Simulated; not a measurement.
# Notes on Sr2PdO3

```
Sr Pd O
1.0
    -1.96630    1.75531    6.35953
     1.96630   -1.75531    6.35953
     1.96630    1.75531   -6.35953
Sr Pd O
2 1 3
Direct
  0.35500 0.35500 0.00000
  0.64500 0.64500 0.00000
  0.00000 0.00000 0.00000
  0.00000 0.50000 0.50000
  0.16000 0.16000 0.00000
  0.84000 0.84000 0.00000
```

The numbers come from plane-wave PAW DFT: r2SCAN, no spin polarisation, 500 eV, 8×8×8 Γ-centred k points, fermi-dirac occupations (width 0.1 eV). Nothing was relaxed.

Which atom feels the largest force, and which way?

The largest is on Sr1 (and as large on other atoms): 0.39 eV/Å, components (0.00, 0.00, -0.39). It makes 0° with the line to a nearest neighbour, O5 at 2.48 Å, pointing towards it.

Is it stable against the elements?

-2.28 eV an atom against the elements' usual phases (free molecules for gases, crystals otherwise, with no correction for O₂ or N₂), so it is bound against them; other compounds may still compete. Relaxing would lower it.

Which element gives electrons and which takes them?

Bader charges in e: Sr +1.56, Pd +0.73, O -1.31 to -1.22. In the mean Sr gives up most and O takes most.

Metal or insulator? Give the gap.

The gap is 0.64 eV, indirect (the least direct gap found is 1.07 eV). A semilocal functional usually gives too small a gap.

What does the stress say?

The pressure is 4.2 GPa (compression positive), so with the atoms held at these fractions the cell would first expand. The principal stresses 2.5, 3.8, 6.4 GPa differ, so its shape would change too.

Origin: a database entry at a rescaled volume.

The run behind this (6 atoms in its input) took 61 s of wall time on one thread (processor not recorded). The program was a development build.
